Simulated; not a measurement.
Crystal: YbS.

```
CELL_PARAMETERS angstrom
0.00000 2.83850 2.83850
2.83850 0.00000 2.83850
2.83850 2.83850 0.00000
ATOMIC_POSITIONS crystal
Yb 0.50000 0.50000 0.50000
S 0.00000 0.00000 0.00000
```

A run of the program on this cell left the log below. Logs are shortened: lines on timing, memory, paths and dates and some standing lists are left out, and cuts for length are marked.

```text
Warning: where an SCF of this run starts from atoms to list the orders of its open shells, Yb (site 0, from 0) starts with 0.44 μB on its 4f shell and 0.44 μB on its 5d shell, in the place of the 1.00 μB that the deck gives it: its open shells can hold no more by Hund's first rule. To start from spheres of the given moment, type scf.initial_density.shell_occupations: []
Warning: RAYON_NUM_THREADS=2 ignored (pool sized by the plan → 2); use --threads N
Engine: dft, aarch64-unknown-linux-gnu
Pseudopotentials: kind: paw
Pseudopotential: Yb, paw, valence charge 24, recommended cutoff 420 eV (normal), Yb.paw
Pseudopotential: S, paw, valence charge 6, recommended cutoff 420 eV (normal), S.paw
Functional definition: PBE
  parameter kappa = 0.804
  parameter beta = 0.06672455060314922
  exchange = pbe_x(kappa = kappa, mu = beta*pi^2/3)
  correlation = pbe_c(beta = beta)
Crystal: 2 atoms, lattice volume = 45.740 Å³
Basis set: ecut = 420 eV, 893 PW (Γ), exchange–correlation on 54×54×54 points (8 copies of the dense FFT grid, shifted against one another)
Bands: 20, of which v1, the nominal top of the filled ones, is band 15 counted from 1 (14 counted from 0)
Symmetry: 48 space group operations
Space group: Fm-3m (ITA 225), of the structure as read, at distance tolerance 3.6e-5 Å
Magnetic group: BNS 225.116 (UNI 1618), of the structure as read, at distance tolerance 3.6e-5 Å
k-points: 29 of 512
Non-local potential: Yb, projectors of the file, l = 0: 3, l = 1: 2, l = 2: 2, l = 3: 3
Non-local potential: S, projectors of the file, l = 0: 2, l = 1: 2, l = 2: 2
PAW form: soft (Blöchl's): semilocal exchange-correlation on the pseudo side does not see the compensation charge
PAW one-centre angular grid: Yb, 590 points (default); XC on 64 Gauss nodes
PAW one-centre angular grid: S, 110 points (default); XC on 64 Gauss nodes
Initial density: superposition of atomic densities (chi_scale 0.1, normalization cell)
Starting moments: Σ|m| = 1 μB on 1 of 2 sites
[... 19 lines left out ...]
iter 13 did not close the SCF: its close was put off for a magnetic moment that had not settled (scf_convergence_deferred on its scf_iter line)
SCF iter  13: F=-14701.303347 eV  HF=-14701.303347 eV  |F-HF|=9.01e-9  |Δ(HF+E_count)|=   1.30e-9  Δρ=2.49e-6 (↑1.73e-6 ↓2.49e-6)  dr2=6.92e-9  dr2_m=6.25e-11  M=0.018 μB ∫|m|=0.022 μB  β_m=0.92  ethr=2.34e-11  ⟨swp⟩=5.8  Hψ=6476  notcnv=0
SCF iter  14: F=-14701.303347 eV  HF=-14701.303347 eV  |F-HF|=4.15e-10  |Δ(HF+E_count)|=  9.09e-10  Δρ=7.21e-7 (↑2.00e-7 ↓7.21e-7)  dr2=3.25e-10  dr2_m=2.92e-11  M=0.018 μB ∫|m|=0.022 μB  ethr=2.31e-11  ⟨swp⟩=5.9  Hψ=6495  notcnv=0
SCF 1 converged in 14 iterations: F = -14701.303347 eV  dr2 = 3.25e-10
  greatest PAW one-centre occupation: 0.996 electrons in one spin orbital (limit 2), on the Yb atom at site 0 (counted from 0), in its partial waves of l = 0
SCF converged after 14 iterations
Magnetization: 0.0176 μB (15.0088 up, 14.9912 down)
Absolute magnetization: 0.0215 μB (∫|ρ↑−ρ↓|, with the PAW one-centre terms)
Spin contamination: 0.0000 ħ² per cell (⟨S²⟩ above its minimum at these occupations)
Per-site moments (μB) at R_I (Å): [(0.018554937459375247, 1.1708812499999999), (0.0006793918993334748, 1.1708812499999999)]
Free energy (F): -14701.303347 eV
Harris-Foulkes:  -14701.303347 eV  (|F-HF|=4.15e-10)
Internal energy: -14701.303211 eV  (E = F + TS)
E sigma→0 (E₀):  -14701.303279 eV
Entropy (-TS):   -0.000136 eV (-0.068 meV/atom)
Fermi energy:    11.996956 eV
--- Per-component energies (eV) ---
  E_band       = 59.205858
  E_kinetic    = 463.900415
  E_local      = -6338.395448  (includes V_loc(G=0)·N_el)
  E_nonlocal   = 577.837283
  E_hartree    = 2768.533312
  E_xc         = -262.431264
  E_vxc        = -293.507618  (∫ρ·V_xc dr)
  E_paw        = -7954.106093  (= ΣΔE_a)
  E_vpaw       = 112.302702  (= ΣTr[D̂ρ^β])
  E_aug_tail   = 0.000005  (compensation charges beyond the density's cutoff)
  E_ewald      = -3956.641420
  E_smearing   = -0.000136  (= −TS)
  E_closure    = 0.000000  (closes the sum)
  Σ components = -14701.303347   (vs F -14701.303347, Δ=0.00e0)
--- Forces (eV/Å), atoms counted from 1 ---
  atom   1  Yb     0.00000000    -0.00000000    -0.00000000
  atom   2  S     -0.00000000     0.00000000     0.00000000
  max |Σ_I F_I| component: 1.33e-28 eV/Å
--- Stress (GPa, compression-positive) ---
       -2.802066       0.000000       0.000000
       -0.000000      -2.802066       0.000000
       -0.000000      -0.000000      -2.802066
  P = ⅓ Tr σ = -2.8021 GPa (-28.021 kbar)
--- Band table (eV; the first three rows and the last of 58) ---
  k-point 0 ↑: bands = ["-39.4478", "-11.8019", "-11.8019", "-11.8019", "-2.0734", "9.2223", "9.2223", "9.2223", "11.7261", "11.8321", "11.8321", "11.8321", "12.0602", "12.0602", "12.0602", "13.0706", "13.7204", "13.7204", "13.7204", "14.6619"]
  k-point 1 ↑: bands = ["-39.4470", "-11.8364", "-11.8047", "-11.8047", "-1.9375", "8.5341", "9.0071", "9.0071", "11.7223", "11.8123", "11.8123", "11.8325", "11.9280", "11.9634", "11.9634", "13.5462", "14.0370", "14.0370", "14.2083", "15.2247"]
  k-point 2 ↑: bands = ["-39.4449", "-11.9178", "-11.8116", "-11.8116", "-1.5917", "7.3146", "8.5636", "8.5636", "11.7074", "11.7747", "11.7747", "11.8336", "11.8402", "11.8501", "11.8501", "13.8458", "14.8462", "14.8462", "15.7599", "16.5899"]
  k-point 28 ↓: bands = ["-39.4324", "-11.9179", "-11.9179", "-11.8780", "-1.2233", "7.5914", "7.7442", "7.7442", "11.7431", "11.7431", "11.7889", "11.7889", "11.8105", "11.8366", "11.8564", "14.5702", "14.5702", "15.4895", "17.2605", "18.0866"]
```

**Question.** Write the input and the command behind it.

**Answer.** Single point with PBE, collinear spin, ferromagnetic start. The files as run (others can give the same):

input.yaml
```yaml
crystal:
  lattice:
    - [0.0, 2.8385, 2.8385]
    - [2.8385, 0.0, 2.8385]
    - [2.8385, 2.8385, 0.0]
  atoms:
    - { symbol: Yb, position: [0.5, 0.5, 0.5], spin: 1.0 }
    - { symbol: S, position: [0.0, 0.0, 0.0] }
hamiltonian:
  xc: pbe
  pseudopotentials: { kind: paw }
magnetization:
  spin_polarized: true
kpoints:
  mp_grid: { grid: [8, 8, 8] }
scf:
  occupations: { method: gaussian, width: 0.013 }
output:
  forces: true
  stress: true
  eigenvalues: true
  write_density: true
  write_potential: true
  elf: true
  volumetric_format: npy
```

Potentials or basis: built-in PAW.
Run with:
```sh
$ dft run input.yaml --threads 2 --pin off --max-ram 5632MiB --backend cpu --events-out ev --progress --plain --runs-dir out
```

Caveat: spin-orbit coupling is left out, which moves the levels of the heavy elements; without U or exact exchange the f levels are misplaced, which can close gaps and shift moments and volumes; the starting moments weren't kept.

Run time: the PBE single point behind this (2 atoms in its input) took 4.3 s of wall time on 2 threads of Arm Neoverse V1, with a peak memory of 0.34 GiB. The host was shared with other jobs. The program was a development build.
